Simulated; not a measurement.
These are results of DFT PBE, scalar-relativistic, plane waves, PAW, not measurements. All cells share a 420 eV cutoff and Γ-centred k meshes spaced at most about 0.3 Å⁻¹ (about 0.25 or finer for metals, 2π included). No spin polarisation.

Temperature and zero-point effects are left out.

Task: Which of these relaxed structures of Nb3AlC2 is the lowest in energy?
1.

```cif
data_structure
_symmetry_space_group_name_H-M 'I4/mmm'
_symmetry_Int_Tables_number 139
_cell_length_a 4.2187
_cell_length_b 4.2187
_cell_length_c 9.8585
_cell_angle_alpha 90.000
_cell_angle_beta 90.000
_cell_angle_gamma 90.000
_cell_volume 175.45
loop_
_atom_site_label
_atom_site_type_symbol
_atom_site_symmetry_multiplicity
_atom_site_Wyckoff_symbol
_atom_site_fract_x
_atom_site_fract_y
_atom_site_fract_z
_atom_site_occupancy
Al1 Al 2 a 0.00000 0.00000 0.00000 1
Nb1 Nb 4 d 0.00000 0.50000 0.25000 1
Nb2 Nb 2 b 0.50000 0.50000 0.00000 1
C1 C 4 e 0.00000 0.00000 0.28136 1
```

2.

```cif
data_structure
_symmetry_space_group_name_H-M 'P4mm'
_symmetry_Int_Tables_number 99
_cell_length_a 4.0073
_cell_length_b 4.0073
_cell_length_c 5.5601
_cell_angle_alpha 90.000
_cell_angle_beta 90.000
_cell_angle_gamma 90.000
_cell_volume 89.29
loop_
_atom_site_label
_atom_site_type_symbol
_atom_site_symmetry_multiplicity
_atom_site_Wyckoff_symbol
_atom_site_fract_x
_atom_site_fract_y
_atom_site_fract_z
_atom_site_occupancy
Al1 Al 1 b 0.50000 0.50000 0.48714 1
Nb1 Nb 1 b 0.50000 0.50000 0.99988 1
Nb2 Nb 1 a 0.00000 0.00000 0.24509 1
Nb3 Nb 1 a 0.00000 0.00000 0.75917 1
C1 C 2 c 0.50000 0.00000 0.94550 1
```

3.

```cif
data_structure
_symmetry_space_group_name_H-M 'P6_3/mmc'
_symmetry_Int_Tables_number 194
_cell_length_a 3.1239
_cell_length_b 3.1239
_cell_length_c 19.2058
_cell_angle_alpha 90.000
_cell_angle_beta 90.000
_cell_angle_gamma 120.000
_cell_volume 162.31
loop_
_atom_site_label
_atom_site_type_symbol
_atom_site_symmetry_multiplicity
_atom_site_Wyckoff_symbol
_atom_site_fract_x
_atom_site_fract_y
_atom_site_fract_z
_atom_site_occupancy
Al1 Al 2 b 0.00000 0.00000 0.75000 1
Nb1 Nb 4 f 0.66667 0.33333 0.36702 1
Nb2 Nb 2 a 0.00000 0.00000 0.50000 1
C1 C 4 f 0.33333 0.66667 0.43097 1
```

Result: 3. The next of these, cell 1, lies 0.37 eV/atom higher. Forms: cell 3 MAX phase (312) type, P6_3/mmc; cell 1 I4/mmm; cell 2 P4mm. Counting C atoms around Al and Nb (those within 1.25 times the shortest such distance or 1.15 times the sum of covalent radii, 1.27 where that leaves under three; a plus sign parts nearer from farther groups; the shortest distance is added where it exceeds 1.18 times the sum of covalent radii; a slash parts the counts of unlike sites): cell 3 has Nb 3/6, Al 6 from 3.9 Å; cell 1 has Nb 2/4, Al 2 from 2.8 Å; cell 2 has Nb 4, Al 4+4 from 3.2 Å. Origin: cell 1 and cell 2, invented; cell 3, reached from a Materials Project cell. Shaken at random and relaxed again, cell 3 came back.

Cells without such a test can be saddle points. Some types were kept out of the candidates beforehand, so the set may lack a known form.
